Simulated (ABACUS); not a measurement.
## Cu3N in ABACUS: the effect of functional

Crystal: Cu3N.

```
Cu N
1.0
     3.72928    0.00000    0.00000
     0.00000    3.72928    0.00000
     0.00000    0.00000    3.72928
Cu N
3 1
Direct
  0.00000 0.00000 0.50000
  0.00000 0.50000 0.00000
  0.50000 0.00000 0.00000
  0.00000 0.00000 0.00000
```

The cell isn't the ideal one: volume scaled by 0.94.

Alike in all runs:

* Program: ABACUS 3.10.1
* Task: equation of state
* Potentials or basis: SG15 ONCV 1.2 PBE
* Cutoff: 1252 eV
* Density cutoff: 5007 eV
* Basis: plane waves
* k mesh: 5 × 5 × 5
* Occupations: fermi-dirac, width 0.05 eV
* Spin: no spin polarisation

| functional | gap on the mesh (eV) | pressure (GPa) |
| --- | --- | --- |
| LDA | 1.44 | -1.6 |
| PBE | ? | ? |
| PBEsol | 1.39 | 4.3 |
| revPBE | 1.42 | 14.5 |
| RPBE | 1.42 | 15.8 |

**Question.** What does the run with functional PBE give?

**Answer.** gap on the mesh 1.43 eV; pressure 11.1 GPa.

Caveats: an odd mesh through Γ misses points on the zone boundary, where band edges often lie; the potentials were made for another functional, which shifts forces and pressure (some runs).

Wall-clock times with 4 atoms in the input: LDA equation of state, 39 s; PBE equation of state, 45 s; PBEsol equation of state, 50 s; revPBE equation of state, 65 s; RPBE equation of state, 66 s. They ran on 4 MPI ranks of AMD EPYC 7571. The times give a sense of scale, and aren't a controlled comparison. The hosts were shared, so the times are rough.
